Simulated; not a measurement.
Wanted: the native input for a run.

```
Task                : single point
Functional          : PBE
Potentials or basis : built-in PAW
Cutoff              : 420 eV (not typed: the program's choice for these potentials)
k mesh              : 7 × 7 × 6
Occupations         : fermi-dirac, width 0.05 eV
Spin                : no spin polarisation
```

The system is CoS.

```
Co S
1.0
     3.62338    0.00000    0.00000
     0.00000    3.62338    0.00000
     0.00000    0.00000    5.01289
Co S
2 2
Direct
  0.50000 0.50000 0.00000
  0.00000 0.00000 0.00000
  0.00000 0.50000 0.23491
  0.50000 0.00000 0.76509
```

Measurements of this composition are mostly on another form, of space group No. 194.

The input as run:

input.yaml

```yaml
crystal:
  lattice:
    - [3.62337525, 0.0, 0.0]
    - [0.0, 3.62337525, 0.0]
    - [0.0, 0.0, 5.01288594]
  atoms:
    - { symbol: Co, position: [0.5, 0.5, 0.0] }
    - { symbol: Co, position: [0.0, 0.0, 0.0] }
    - { symbol: S, position: [0.0, 0.5, 0.2349051] }
    - { symbol: S, position: [0.5, 0.0, 0.7650949] }
hamiltonian:
  xc: pbe
  pseudopotentials: { kind: paw }
kpoints:
  mp_grid: { grid: [7, 7, 6] }
scf:
  occupations: { method: fermi_dirac, width: 0.05 }
output:
  forces: true
  stress: true
  eigenvalues: true
  write_density: true
  write_potential: true
  elf: true
  volumetric_format: npy
```

Potentials or basis: built-in PAW.

Launch:

```sh
$ dft run input.yaml --threads 2 --pin off --max-ram 5632MiB --backend cpu --events-out ev --progress --plain --runs-dir out
```

Results of the run:

- Pressure: 2.7 GPa
- Largest force: 0.402 eV/Å
- Band gap on the k mesh: none (metal or under the smearing width)

Caveat: the run has no spin polarisation.

Run time: 5.1 s on 2 threads of Arm Neoverse N1 (shared host), peak memory 0.37 GiB.
